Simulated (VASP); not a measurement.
Set up this calculation in VASP 6.6.1, as the native input.

| Quantity | Value |
| --- | --- |
| Task | single point |
| Functional | PBE |
| Potentials or basis | VASP PAW PBE potentials, release 64 (As, P) |
| Cutoff | 500 eV |
| k mesh | 9 × 9 × 9 |
| Occupations | gaussian, width 0.05 eV |
| Spin | no spin polarisation |
| Further INCAR settings | ALGO = Normal; EDIFF = 1e-06; NBANDS = 12 |

The structure of AsP lies in POSCAR:

```
AsP
1.0
    1.8426322155      1.0638442056      3.3262746275
   -1.8426322155      1.0638442056      3.3262746275
    0.0000000000     -2.1276884113      3.3262746275
As P
1 1
Direct
    0.7725230000      0.7725230000      0.7725230000
    0.2274770000      0.2274770000      0.2274770000
```

The cell comes from a database or a generator and needn't be the stable form of this composition.

The input as run:

INCAR

```
PREC     = Accurate       # precision mode
ENCUT    = 500            # plane-wave cutoff, eV
EDIFF    = 1E-6           # SCF threshold, eV
ISMEAR   = 0              # smearing method
SIGMA    = 0.05           # smearing width, eV
LREAL    = F              # projectors in reciprocal space
LASPH    = T              # aspherical terms in the spheres
NELM     = 60             # most SCF steps
ALGO     = Normal         # electronic algorithm
ISIF     = 2              # what is computed and relaxed
LWAVE    = F              # write WAVECAR
LCHARG   = F              # write CHGCAR
GGA      = PE             # functional
NBANDS   = 12             # bands
```

KPOINTS

```
regular mesh
0
Gamma
  9 9 9
```

Potentials or basis: VASP PAW PBE potentials, release 64 (As, P).

Command:

```sh
$ cat potpaw_PBE.64/As/POTCAR potpaw_PBE.64/P/POTCAR > POTCAR
$ mpirun -np 1 vasp_std > vasp.out
```

It gave:

```yaml
Pressure: -0.3 GPa
Largest_force: 0.011 eV/Å
Band_gap_on_the_k_mesh: none (metal or under the smearing width)
```

It took 16 s on 1 thread of Intel(R) Xeon(R) 6975P-C (Granite Rapids), with other jobs on the host, peak memory 0.18 GiB.
